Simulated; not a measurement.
**Band structure of BaCu2Se2**

```xyz
5
Lattice="-2.0200 2.0200 6.5927 2.0200 -2.0200 6.5927 2.0200 2.0200 -6.5927" Properties=species:S:1:pos:R:3 pbc="T T T"
Ba    0.0000    0.0000    0.0000
Cu    0.0000    2.0200    3.2964
Cu    2.0200    0.0000    3.2964
Se    0.0000    0.0000    4.7652
Se    0.0000    0.0000    8.4203
```

Atom numbers follow the list: Ba1, Cu2, Cu3, Se4, Se5.

The cell is COD entry 1521196, as deposited and not checked against the literature; nothing was relaxed.

Spin–orbit coupling is left out, though it moves levels of the heavy atoms by tenths of an eV or more.

These are results of DFT, PBE, all-electron LAPW, scalar-relativistic, not measurements.

The runs use a Γ-centred 8×8×11 k mesh, Fermi–Dirac smearing of 0.05 eV, basis error target 1 meV/atom, no spin polarisation; this mesh doesn't keep the crystal's whole symmetry, which leaves small spurious terms.

Points in fractions of the reciprocal vectors of this cell: Γ (0, 0, 0), X (0, 0, 0.5), P (0.25, 0.25, 0.25), N (0, 0.5, 0), M (0.5, 0.5, -0.5), S (0.273, 0.727, -0.273), S0 (-0.273, 0.273, 0.273). The path joins them by straight lines in the order Γ–X–P–N–Γ–M–S–S0–Γ; legs that retrace an earlier one aren't tabulated. Energies are in eV from the top of the valence band.

Q: Metal or insulator at this level of theory?

A: An insulator or semiconductor: gap 0.43 eV, direct at Γ.

Q: Tabulate bands 55 to 60, counted from the lowest band of the run, along the path.

A: 
```json
{"k (1/Å)": "0.00", "point": "Γ", "band 55": "-0.02", "band 56": "-0.02", "band 57": "0.00", "band 58": "0.43", "band 59": "0.99", "band 60": "2.86"}
{"k (1/Å)": "0.27", "point": "", "band 55": "-0.62", "band 56": "-0.56", "band 57": "-0.10", "band 58": "1.40", "band 59": "1.93", "band 60": "3.26"}
{"k (1/Å)": "0.55", "point": "", "band 55": "-1.07", "band 56": "-0.84", "band 57": "-0.47", "band 58": "1.98", "band 59": "2.93", "band 60": "3.02"}
{"k (1/Å)": "0.82", "point": "", "band 55": "-1.29", "band 56": "-1.22", "band 57": "-1.00", "band 58": "1.96", "band 59": "3.04", "band 60": "3.06"}
{"k (1/Å)": "1.10", "point": "X", "band 55": "-1.80", "band 56": "-1.23", "band 57": "-1.17", "band 58": "1.92", "band 59": "2.91", "band 60": "3.84"}
{"k (1/Å)": "1.16", "point": "", "band 55": "-1.80", "band 56": "-1.23", "band 57": "-1.17", "band 58": "1.98", "band 59": "2.94", "band 60": "3.78"}
{"k (1/Å)": "1.22", "point": "", "band 55": "-1.83", "band 56": "-1.22", "band 57": "-1.18", "band 58": "2.13", "band 59": "3.01", "band 60": "3.49"}
{"k (1/Å)": "1.28", "point": "", "band 55": "-1.86", "band 56": "-1.21", "band 57": "-1.18", "band 58": "2.37", "band 59": "3.06", "band 60": "3.14"}
{"k (1/Å)": "1.34", "point": "P", "band 55": "-1.89", "band 56": "-1.19", "band 57": "-1.19", "band 58": "2.67", "band 59": "2.70", "band 60": "3.29"}
{"k (1/Å)": "1.53", "point": "", "band 55": "-1.66", "band 56": "-1.14", "band 57": "-1.10", "band 58": "2.45", "band 59": "2.67", "band 60": "3.30"}
{"k (1/Å)": "1.73", "point": "", "band 55": "-1.40", "band 56": "-0.94", "band 57": "-0.86", "band 58": "2.40", "band 59": "2.41", "band 60": "3.14"}
{"k (1/Å)": "1.92", "point": "", "band 55": "-1.02", "band 56": "-0.74", "band 57": "-0.67", "band 58": "1.60", "band 59": "2.74", "band 60": "2.94"}
{"k (1/Å)": "2.12", "point": "N", "band 55": "-0.87", "band 56": "-0.82", "band 57": "-0.39", "band 58": "1.25", "band 59": "2.19", "band 60": "3.12"}
{"k (1/Å)": "2.32", "point": "", "band 55": "-0.84", "band 56": "-0.60", "band 57": "-0.44", "band 58": "1.53", "band 59": "2.25", "band 60": "2.97"}
{"k (1/Å)": "2.52", "point": "", "band 55": "-1.03", "band 56": "-0.33", "band 57": "-0.33", "band 58": "1.52", "band 59": "2.42", "band 60": "2.99"}
{"k (1/Å)": "2.73", "point": "", "band 55": "-0.63", "band 56": "-0.12", "band 57": "-0.10", "band 58": "0.87", "band 59": "1.77", "band 60": "2.88"}
{"k (1/Å)": "2.93", "point": "Γ", "band 55": "-0.02", "band 56": "-0.02", "band 57": "0.00", "band 58": "0.43", "band 59": "0.99", "band 60": "2.86"}
{"k (1/Å)": "3.05", "point": "", "band 55": "-0.35", "band 56": "-0.03", "band 57": "-0.03", "band 58": "0.45", "band 59": "1.32", "band 60": "2.73"}
{"k (1/Å)": "3.17", "point": "", "band 55": "-0.92", "band 56": "-0.06", "band 57": "-0.06", "band 58": "0.50", "band 59": "1.74", "band 60": "2.55"}
{"k (1/Å)": "3.29", "point": "", "band 55": "-1.34", "band 56": "-0.10", "band 57": "-0.10", "band 58": "0.54", "band 59": "1.81", "band 60": "2.86"}
{"k (1/Å)": "3.41", "point": "M", "band 55": "-1.34", "band 56": "-0.11", "band 57": "-0.11", "band 58": "0.55", "band 59": "1.79", "band 60": "3.11"}
{"k (1/Å)": "3.58", "point": "", "band 55": "-1.21", "band 56": "-0.24", "band 57": "-0.11", "band 58": "0.81", "band 59": "2.11", "band 60": "2.82"}
{"k (1/Å)": "3.76", "point": "", "band 55": "-1.06", "band 56": "-0.44", "band 57": "-0.10", "band 58": "1.15", "band 59": "2.28", "band 60": "2.38"}
{"k (1/Å)": "3.93", "point": "", "band 55": "-0.95", "band 56": "-0.53", "band 57": "-0.15", "band 58": "0.93", "band 59": "1.91", "band 60": "2.59"}
{"k (1/Å)": "4.11", "point": "S", "band 55": "-0.86", "band 56": "-0.53", "band 57": "-0.30", "band 58": "1.00", "band 59": "1.86", "band 60": "3.10"}
{"k (1/Å)": "4.23", "point": "", "band 55": "-0.83", "band 56": "-0.65", "band 57": "-0.36", "band 58": "1.16", "band 59": "2.00", "band 60": "3.17"}
{"k (1/Å)": "4.36", "point": "", "band 55": "-0.87", "band 56": "-0.82", "band 57": "-0.39", "band 58": "1.25", "band 59": "2.19", "band 60": "3.12"}
{"k (1/Å)": "4.48", "point": "", "band 55": "-0.83", "band 56": "-0.65", "band 57": "-0.36", "band 58": "1.16", "band 59": "2.00", "band 60": "3.17"}
{"k (1/Å)": "4.61", "point": "S0", "band 55": "-0.86", "band 56": "-0.53", "band 57": "-0.30", "band 58": "1.00", "band 59": "1.86", "band 60": "3.10"}
{"k (1/Å)": "4.82", "point": "", "band 55": "-0.69", "band 56": "-0.63", "band 57": "-0.45", "band 58": "1.53", "band 59": "2.22", "band 60": "3.49"}
{"k (1/Å)": "5.03", "point": "", "band 55": "-0.97", "band 56": "-0.42", "band 57": "-0.27", "band 58": "1.60", "band 59": "2.69", "band 60": "3.10"}
{"k (1/Å)": "5.25", "point": "", "band 55": "-0.69", "band 56": "-0.14", "band 57": "-0.06", "band 58": "0.91", "band 59": "1.85", "band 60": "2.98"}
{"k (1/Å)": "5.46", "point": "Γ", "band 55": "-0.02", "band 56": "-0.02", "band 57": "0.00", "band 58": "0.43", "band 59": "0.99", "band 60": "2.86"}
```

Kohn–Sham gaps of semilocal functionals usually fall short of measured ones.

Cost: the run behind this (5 atoms in its input) needed 3.1 min on 2 threads (processor not recorded). The program was a development build.
